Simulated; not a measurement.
**Calculated gradients around a point defect for YF3 with Te replacing F**

Defect: Te replacing F, cell charge -1, 32 atoms; a supercell of YF3 (space group Pnma) built from a computed structure from the Materials Project (it need not be an observed phase), with the ions relaxed around the defect (PBE).

Space group Cm (No. 8); a = 8.7108, b = 13.7124, c = 7.7316 Å, β = 124.29°.

| site | Wyckoff | site symmetry | x | y | z |
| --- | --- | --- | --- | --- | --- |
| Y1 | 4b | 1 | 0.2754 | 0.2470 | 0.3617 |
| Y3 | 2a | m | 0.3753 | 0.5000 | 0.1164 |
| Y4 | 2a | m | 0.9209 | 0.5000 | 0.1322 |
| Y5 | 4b | 1 | 0.3417 | 0.2448 | 0.8645 |
| Y7 | 2a | m | 0.4576 | 0.5000 | 0.6931 |
| Y8 | 2a | m | 0.0043 | 0.5000 | 0.6239 |
| F9 | 4b | 1 | 0.2238 | 0.0992 | 0.8800 |
| F10 | 4b | 1 | 0.2511 | 0.5934 | 0.8196 |
| F11 | 4b | 1 | 0.4325 | 0.1630 | 0.6806 |
| F12 | 4b | 1 | 0.8941 | 0.1595 | 0.6528 |
| F13 | 4b | 1 | 0.3069 | 0.4000 | 0.2918 |
| F14 | 4b | 1 | 0.8694 | 0.4038 | 0.3358 |
| F15 | 4b | 1 | 0.0104 | 0.3386 | 0.1628 |
| F16 | 4b | 1 | 0.5103 | 0.3409 | 0.1491 |
| Te | 2a | m | 0.1591 | 0.0000 | 0.5217 |
| F18 | 2a | m | 0.1594 | 0.5000 | 0.4645 |
| F19 | 4b | 1 | 0.1786 | 0.7456 | 0.0185 |
| F21 | 2a | m | 0.0587 | 0.5000 | 0.9536 |
| F22 | 2a | m | 0.0815 | 0.0000 | 0.0251 |
| F23 | 4b | 1 | 0.0975 | 0.2455 | 0.5176 |

One atom of each set is listed; the run and its k-mesh use a cell of 32 atoms with edges of 8.12, 7.73, 9.37 Å.

Computed with an electronic-structure code: DFT, PBE, plane waves and PAW, scalar-relativistic, 420 eV cutoff, Γ-centred 3×3×3 k-points, Fermi–Dirac smearing 0.01 eV, cell charge -1.

V_zz is the principal component of the electric field gradient with the largest magnitude, and η = (V_xx − V_yy)/V_zz.

The last gradient column comes from a run on the pure host: its own cell of 16 atoms at the same lattice, PBE, 4×4×6 k-points, ions relaxed with PBE. Small differences can come from the two k-meshes. Its pressure is 4 GPa.

Question: What gradients do the nuclei at and around the defect feel?

Answer: The run is not spin-polarised.

```tsv
site	atoms alike	distance (Å)	V_zz (10²¹ V/m²)	η	V_zz (η) in the pure host
Te	1	0.00	8.62	0.22	F -5.61 (0.40)
Y8	1	2.64	-8.25	0.28	6.60 (0.46)
Y3	1	2.68	-5.69	0.91	6.60 (0.46)
Y7	1	2.73	4.64	0.48	6.60 (0.46)
F9	2	2.84	-5.80	0.70	-5.25 (0.49)
F13	2	2.88	5.99	0.84	-5.25 (0.49)
Y5	2	4.01	-7.08	0.79	6.60 (0.46)
F19	2	5.06	-6.02	0.48	-5.61 (0.40)
```

The nearest sites are listed, then the nearest (where missing) and the farthest of each element: 8 of 20 sites, with |V_zz| up to 8.79 on the others.

Against the pure host, among the host's own atoms, the gradient tensor moves most on Y8 at 2.64 Å, by 10.79 along its most changed direction (V_zz from 6.60 to -8.25, now along another axis); on F19, the farthest listed (5.06 Å), it moves by 0.79. On Y8, Y3, F13 and Y5 the largest value lies along another axis than in the host, so the two V_zz can't be compared directly.

The impurity has 3 Y at 2.64–2.73 Å.

The defect repeats with the cell of 32 atoms, so it feels its images. F19 lies about as near to a second image as to the first, so V_zz and η there (zeros too) aren't those beside a lone defect. The relaxation keeps the site symmetry m of the start, so the impurity can move only within its mirror plane; a start off the site could end lower. A uniform background compensates the cell's charge. Without spin–orbit coupling the gradients at and beside Te can be off by some per cent, at some sites by more. The cell keeps the host's lattice, and with the defect in it the PBE pressure is 13 GPa (in a charged cell this depends on the convention for the mean potential). Where η is near 1 the sign of V_zz means little.

The relaxation (8 steps) took 4 min of wall time (3.9 min of CPU time) and 1.2 GiB at its peak, on 1 thread of AMD EPYC 9R45 96-Core Processor (Zen 5) (x86_64; 48 cores open to the job, memory cap 3.0 GiB, no GPU), a shared host with a load of 0.7 a core.
